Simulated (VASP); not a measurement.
# ScAs (Fm-3m) in VASP: a series of runs, part 2 of 2

VASP 6.6.1. Earlier steps stand in the parts before.

## Step 4: Relaxation of cell and atoms, PBE

INCAR

```
SYSTEM = ScAs
ALGO     = Normal         ! electronic algorithm
EDIFF    = 1E-6           ! SCF threshold, eV
EDIFFG   = -0.01          ! ionic threshold
ENCUT    = 600            ! plane-wave cutoff, eV
GGA      = PE             ! functional
IBRION   = 2              ! ionic algorithm
ISIF     = 3              ! what is computed and relaxed
ISMEAR   = 1              ! smearing method
LASPH    = .True.         ! aspherical terms in the spheres
LCHARG   = .False.        ! write CHGCAR
LREAL    = .False.        ! projectors in reciprocal space
LWAVE    = .False.        ! write WAVECAR
NELM     = 80             ! most SCF steps
NSW      = 90             ! ionic steps
PREC     = Accurate       ! precision mode
SIGMA    = 0.1            ! smearing width, eV
```

KPOINTS

```
k-points
0
Gamma
  12 12 12
  0 0 0
```

POSCAR

```
ScAs
1.0
    0.0000000000      2.7320000000      2.7320000000
    2.7320000000      0.0000000000      2.7320000000
    2.7320000000      2.7320000000      0.0000000000
Sc As
1 1
Direct
    0.0000000000      0.0000000000      0.0000000000
    0.5000000000      0.5000000000      0.5000000000
```

Potentials or basis: VASP PAW PBE potentials, release 64 (Sc_sv, As).

On the command line:

```bash
$ cat potpaw_PBE.64/Sc_sv/POTCAR potpaw_PBE.64/As/POTCAR > POTCAR
$ mpirun -np 1 vasp_std > vasp.out
```

OUTCAR:

```text
SYSTEM = ScAs
   EDIFF = 1E-6
   EDIFFG = -0.01
   ENCUT = 600
   GGA = PE
   IBRION = 2
   ISIF = 3
   ISMEAR = 1
   LASPH = .True.
   LREAL = .False.
   NELM = 80
   NSW = 90
   PREC = Accurate

 ion  position               nearest neighbor table
   1  0.000  0.000  0.000-   2 2.73   2 2.73   2 2.73   2 2.73   2 2.73   2 2.73
   2  0.500  0.500  0.500-   1 2.73   1 2.73   1 2.73   1 2.73   1 2.73   1 2.73

  LATTYP: Found a face centered cubic cell.
 ALAT       =     5.4640000000

  Lattice vectors:

 A1 = (   0.0000000000,   2.7320000000,   2.7320000000)
 A2 = (   2.7320000000,   0.0000000000,   2.7320000000)
 A3 = (   2.7320000000,   2.7320000000,   0.0000000000)

Analysis of symmetry for initial positions (statically):
=====================================================================
 Subroutine PRICEL returns:
 Original cell was already a primitive cell.
[... 269 lines left out ...]
      6       5.7292     -0.00000
      7       5.7292     -0.00000
      8       5.7292     -0.00000
      9       5.8102     -0.00000
     10       5.8102     -0.00000
     11       5.8102     -0.00000
     12       6.2189     -0.00000
[... 331 lines left out ...]
 k-point    24 :      -0.4167    0.1667    0.0000
  band No.  band energies     occupation
      1     -44.7942      2.00000
      2     -23.4804      2.00000
      3     -23.4239      2.00000
      4     -23.4114      2.00000
      5      -5.1125      2.00000
      6       0.4102      2.00000
      7       2.4991      2.00000
      8       2.9685      2.00000
      9       7.0641      0.00000
     10       7.2069      0.00000
     11       7.5004      0.00000
     12       8.9057      0.00000

 [... further k-points ...]

------------------------ aborting loop because EDIFF is reached ----------------------------------------

  FORCE on cell =-STRESS in cart. coord.  units (eV):
  Direction    XX          YY          ZZ          XY          YZ          ZX
  --------------------------------------------------------------------------------------
  -------------------------------------------------------------------------------------
  Total        0.0010476      0.0010476      0.0010476      0.0000000     -0.0000000     -0.0000000
  in kB        0.0405816      0.0405816      0.0405816      0.0000000     -0.0000000     -0.0000000
  external PRESSURE =       0.0405816 kB  Pullay stress =       0.0000000 kB
[... 17 lines left out ...]
  FREE ENERGIE OF THE ION-ELECTRON SYSTEM (eV)
  ---------------------------------------------------
  free  energy   TOTEN  =       -13.6685000785 eV

  energy  without entropy=      -13.6684311681  energy(sigma->0) =      -13.66847711

 reached required accuracy - stopping structural energy minimisation
```

Wall time 93 s (1 thread of AMD EPYC 7R13 (Zen 3), shared host); peak memory 0.18 GiB.

What came out:

```
Free energy                            : -13.6685 eV
Relaxed volume                         : 20.68 Å³/atom
Relaxed cell                           : a = 3.882 Å, b = 3.882 Å, c = 3.882 Å, α = 60.00°, β = 60.00°, γ = 60.00°
Space group after relaxing (to 0.05 Å) : Fm-3m (No. 225)
Energy gained by relaxing              : 1.1 meV/atom
Ionic steps                            : 3
Pressure after relaxing                : 0.0 GPa
Band gap on the k mesh                 : none (metal or under the smearing width)
```

The path:
| step | energy change (eV) | largest force (eV/Å) | pressure (GPa) | volume (Å³) |
| --- | --- | --- | --- | --- |
| 1 | 0.0000 | 0.0000 | 1.24 | 40.78 |
| 2 | -0.0014 | 0.0000 | -0.73 | 41.72 |
| 3 | -0.0022 | 0.0000 | 0.00 | 41.36 |

Final structure:
```cif
data_structure
_symmetry_space_group_name_H-M 'P 1'
_symmetry_Int_Tables_number 1
_cell_length_a 3.8818
_cell_length_b 3.8818
_cell_length_c 3.8818
_cell_angle_alpha 60.000
_cell_angle_beta 60.000
_cell_angle_gamma 60.000
_cell_volume 41.36
loop_
_atom_site_label
_atom_site_type_symbol
_atom_site_fract_x
_atom_site_fract_y
_atom_site_fract_z
_atom_site_occupancy
Sc1 Sc 0.00000 0.00000 0.00000 1
As1 As 0.50000 0.50000 0.50000 1
```

## Step 5: Relaxation of cell and atoms, PBE

This run uses another cell than the first one, of 20.68 Å³/atom, 1.014 times its volume.

Changes to INCAR since step 4:

```diff
@@ -2,4 +2,4 @@
 ALGO     = Normal         ! electronic algorithm
-EDIFF    = 1E-6           ! SCF threshold, eV
-EDIFFG   = -0.01          ! ionic threshold
+EDIFF    = 1E-7           ! SCF threshold, eV
+EDIFFG   = -0.005         ! ionic threshold
 ENCUT    = 600            ! plane-wave cutoff, eV
```

KPOINTS is that of step 4.

POSCAR

```
ScAs                                    
1.0
    0.0000000000      2.7448288843      2.7448288843
    2.7448288843     -0.0000000000      2.7448288843
    2.7448288843      2.7448288843      0.0000000000
  Sc              As            
     1     1
Direct
     0.0000000000000000    0.0000000000000000    0.0000000000000000
     0.5000000000000000    0.5000000000000000    0.5000000000000000
```

Potentials or basis: VASP PAW PBE potentials, release 64 (Sc_sv, As).

On the command line:

```bash
$ cat potpaw_PBE.64/Sc_sv/POTCAR potpaw_PBE.64/As/POTCAR > POTCAR
$ mpirun -np 1 vasp_std > vasp.out
```

OUTCAR:

```text
SYSTEM = ScAs
   EDIFF = 1E-7
   EDIFFG = -0.005
   ENCUT = 600
   GGA = PE
   IBRION = 2
   ISIF = 3
   ISMEAR = 1
   LASPH = .True.
   LREAL = .False.
   NELM = 80
   NSW = 90
   PREC = Accurate

 ion  position               nearest neighbor table
   1  0.000  0.000  0.000-   2 2.74   2 2.74   2 2.74   2 2.74   2 2.74   2 2.74
   2  0.500  0.500  0.500-   1 2.74   1 2.74   1 2.74   1 2.74   1 2.74   1 2.74

  LATTYP: Found a face centered cubic cell.
 ALAT       =     5.4896577686

  Lattice vectors:

 A1 = (   0.0000000000,   2.7448288843,   2.7448288843)
 A2 = (   2.7448288843,   0.0000000000,   2.7448288843)
 A3 = (   2.7448288843,   2.7448288843,   0.0000000000)

Analysis of symmetry for initial positions (statically):
=====================================================================
 Subroutine PRICEL returns:
 Original cell was already a primitive cell.

 Routine SETGRP: Setting up the symmetry group for a
 face centered cubic supercell.

 Subroutine GETGRP returns: Found 48 space group operations
 (whereof 48 operations were pure point group operations)
 out of a pool of 48 trial point group operations.

The static configuration has the point symmetry O_h .

Analysis of symmetry for dynamics (positions and initial velocities):
=====================================================================
 Subroutine PRICEL returns:
 Original cell was already a primitive cell.

 Routine SETGRP: Setting up the symmetry group for a
 face centered cubic supercell.

 Subroutine GETGRP returns: Found 48 space group operations
 (whereof 48 operations were pure point group operations)
 out of a pool of 48 trial point group operations.

The dynamic configuration has the point symmetry O_h .

 Subroutine INISYM returns: Found 48 space group operations
 (whereof 48 operations are pure point group operations),
 and found     1 'primitive' translations

----------------------------------------------------------------------------------------

                                     Primitive cell

  volume of cell :      41.3596

  direct lattice vectors                    reciprocal lattice vectors
     0.000000000  2.744828884  2.744828884    -0.182160718  0.182160718  0.182160718
     2.744828884  0.000000000  2.744828884     0.182160718 -0.182160718  0.182160718
     2.744828884  2.744828884  0.000000000     0.182160718  0.182160718 -0.182160718

  length of vectors
     3.881774235  3.881774235  3.881774235     0.315511618  0.315511618  0.315511618

  position of ions in fractional coordinates (direct lattice)
     0.000000000  0.000000000  0.000000000
     0.500000000  0.500000000  0.500000000

  ion indices of the primitive-cell ions
   primitive index   ion index
                 1           1
                 2           2

----------------------------------------------------------------------------------------

 KPOINTS: k-points

Automatic generation of k-mesh.
 Grid dimensions read from file:
 generate k-points for:   12   12   12

 Generating k-lattice:

  Cartesian coordinates                     Fractional coordinates (reciprocal lattice)
    -0.015180060  0.015180060  0.015180060     0.083333333  0.000000000  0.000000000
     0.015180060 -0.015180060  0.015180060     0.000000000  0.083333333  0.000000000
[... 44 lines left out ...]
   dimension x,y,z NGXF=    64 NGYF=   64 NGZF=   64
   ions per type =               1   1
   NGX,Y,Z   is equivalent  to a cutoff of  13.70, 13.70, 13.70 a.u.
   NGXF,Y,Z  is equivalent  to a cutoff of  27.41, 27.41, 27.41 a.u.
 SYSTEM =  ScAs
   PREC   = accura    normal or accurate (medium, high low for compatibility)
   ISTART =      0    job   : 0-new  1-cont  2-samecut
   ICHARG =      2    charge: 1-file 2-atom 10-const
   ISPIN  =      1    spin polarized calculation?
   LNONCOLLINEAR =      F non collinear calculations
   LSORBIT =      F    spin-orbit coupling
   LASPH  =      T    aspherical Exc in radial PAW
   ENCUT  =  600.0 eV  44.10 Ry    6.64 a.u.   7.75  7.75  7.75*2*pi/ulx,y,z
   NELM   =     80;   NELMIN=  2; NELMDL= -5     # of ELM steps
   EDIFF  = 0.1E-06   stopping-criterion for ELM
   LREAL  =      F    real-space projection
   EDIFFG = -.5E-02   stopping-criterion for IOM
   NSW    =     90    number of steps for IOM
   IBRION =      2    ionic relax: 0-MD 1-quasi-New 2-CG
   NFREE  =      1    steps in history (QN), initial steepest desc. (CG)
   ISIF   =      3    stress and relaxation
   ISYM   =      2    0-nonsym 1-usesym 2-fastsym
   POTIM  = 0.5000    time-step for ionic-motion
   TEBEG  =    0.0;   TEEND  =   0.0 temperature during run
   PSTRESS=    0.0 pullay stress
   NELECT =      16.0000    total number of electrons
   NUPDOWN=      -1.0000    fix difference up-down
   EMIN   =  10.00;   EMAX   =-10.00  energy-range for DOS
   EFERMI =   0.00;   METHOD = LEGACY
   ISMEAR =     1;   SIGMA  =   0.10  broadening in eV -4-tet -1-fermi 0-gaus
   EFERMI_NEDOS =   21; number of points for ismear=-14 and -15
   IALGO  =     38    algorithm
   IMIX   =      4    mixing-type and parameters
     AMIX     =   0.40;   BMIX     =  1.00
     AMIX_MAG =   1.60;   BMIX_MAG =  1.00
  volume/ion in A,a.u.               =      20.68       139.55
  Fermi-wavevector in a.u.,A,eV,Ry     =   1.192860  2.254179 19.359940  1.422915
  Thomas-Fermi vector in A             =   2.328888
   LORBIT       =      0    0 simple, 1 ext, 2 COOP (PROOUT), +10 PAW based schemes
   GGA     = PE    functional components
   LHFCALC =     F    Hartree Fock is set to
   AEXX    =    0.0000 exact exchange contribution
   IVDW    =     0    specifies the selected vdW correction
   LEPSILON=     F    determine dielectric tensor
   LRPA    =     F    only Hartree local field effects (RPA)
 conjugate gradient relaxation of ions
 non-spin polarized calculation
 Methfessel and Paxton  Order N= 1 SIGMA  =   0.10
  energy-cutoff  :      600.00
  volume of cell :       41.36
 maximum number of plane-waves:      1411
   NGX = 15   NGY = 15   NGZ = 15

 number of electron      16.0000000 magnetization

 Free energy of the ion-electron system (eV)
  ---------------------------------------------------
  ext. energy  EPLUGINS =         0.00000000
  ---------------------------------------------------
  free energy    TOTEN  =       -13.66854552 eV

  energy without entropy =      -13.66847649  energy(sigma->0) =      -13.66852251

 E-fermi :   4.8303     XC(G=0): -10.3355

 val. band max:        4.8056832785   @ k =   0.5000   0.4167   0.0000
 cond. band min:       4.9255560791   @ k =   0.4167   0.3333   0.0000
 fundamental gap:      0.1198728006
 Fermi energy:         4.8303385284

 k-point     1 :       0.0000    0.0000    0.0000
  band No.  band energies     occupation
      1     -44.8019      2.00000
      2     -23.4012      2.00000
      3     -23.4012      2.00000
      4     -23.4012      2.00000
      5      -6.7635      2.00000
      6       5.7292     -0.00000
      7       5.7292     -0.00000
      8       5.7292     -0.00000
      9       5.8101     -0.00000
     10       5.8101     -0.00000
     11       5.8101     -0.00000
     12       6.2188     -0.00000
[... 331 lines left out ...]
 k-point    24 :      -0.4167    0.1667    0.0000
  band No.  band energies     occupation
      1     -44.7943      2.00000
      2     -23.4806      2.00000
      3     -23.4241      2.00000
      4     -23.4116      2.00000
      5      -5.1125      2.00000
      6       0.4102      2.00000
      7       2.4990      2.00000
      8       2.9685      2.00000
      9       7.0639      0.00000
     10       7.2067      0.00000
     11       7.5002      0.00000
     12       8.9055      0.00000

 [... further k-points ...]

------------------------ aborting loop because EDIFF is reached ----------------------------------------

  FORCE on cell =-STRESS in cart. coord.  units (eV):
  Direction    XX          YY          ZZ          XY          YZ          ZX
  --------------------------------------------------------------------------------------
  -------------------------------------------------------------------------------------
  Total        0.0024974      0.0024974      0.0024974      0.0000000     -0.0000000      0.0000000
  in kB        0.0967429      0.0967429      0.0967429      0.0000000     -0.0000000      0.0000000
  external PRESSURE =       0.0967429 kB  Pullay stress =       0.0000000 kB

 VOLUME and BASIS-vectors are now :
 -----------------------------------------------------------------------------
  energy-cutoff  :      600.00
  volume of cell :       41.36
      direct lattice vectors                 reciprocal lattice vectors
     0.000000000  2.744828884  2.744828884    -0.182160718  0.182160718  0.182160718
     2.744828884  0.000000000  2.744828884     0.182160718 -0.182160718  0.182160718
     2.744828884  2.744828884  0.000000000     0.182160718  0.182160718 -0.182160718

 POSITION                                       TOTAL-FORCE (eV/Angst)
 -----------------------------------------------------------------------------------
      0.00000      0.00000      0.00000         0.000000      0.000000     -0.000000
      2.74483      2.74483      2.74483        -0.000000     -0.000000      0.000000
 -----------------------------------------------------------------------------------
    total drift:                                0.000000     -0.000000     -0.000000

  FREE ENERGIE OF THE ION-ELECTRON SYSTEM (eV)
  ---------------------------------------------------
  free  energy   TOTEN  =       -13.6685455173 eV

  energy  without entropy=      -13.6684764925  energy(sigma->0) =      -13.66852251

 reached required accuracy - stopping structural energy minimisation
```

Run time: 44 s. Hardware: 1 thread of AMD EPYC 7R13 (Zen 3), shared host; peak memory 0.18 GiB.

What came out:

| Property | Result |
| --- | --- |
| Free energy | -13.6685 eV |
| Pressure after relaxing | 0.0 GPa |
| Band gap on the k mesh | none (metal or under the smearing width) |

Final structure:
```
CELL_PARAMETERS angstrom
0.00000 2.74483 2.74483
2.74483 0.00000 2.74483
2.74483 2.74483 0.00000
ATOMIC_POSITIONS crystal
Sc 0.00000 0.00000 0.00000
As 0.50000 0.50000 0.50000
```

Levels at points of the mesh, in eV from the Fermi level:
```
           k point  band 4  band 5  band 6  band 7  band 8  band 9  band 10  band 11  band 12
(0.00, 0.00, 0.00)  -28.23  -11.59    0.90    0.90    0.90    0.98     0.98     0.98     1.39
(0.50, 0.00, 0.00)  -28.24   -9.95   -4.82   -1.93   -1.93    2.45     2.45     2.87     4.09
(0.50, 0.50, 0.00)  -28.26  -10.07   -3.68   -0.96   -0.96   -0.53     2.03     2.86     2.86
```

Caveat: the relaxation stopped at its first step, so nothing moved.
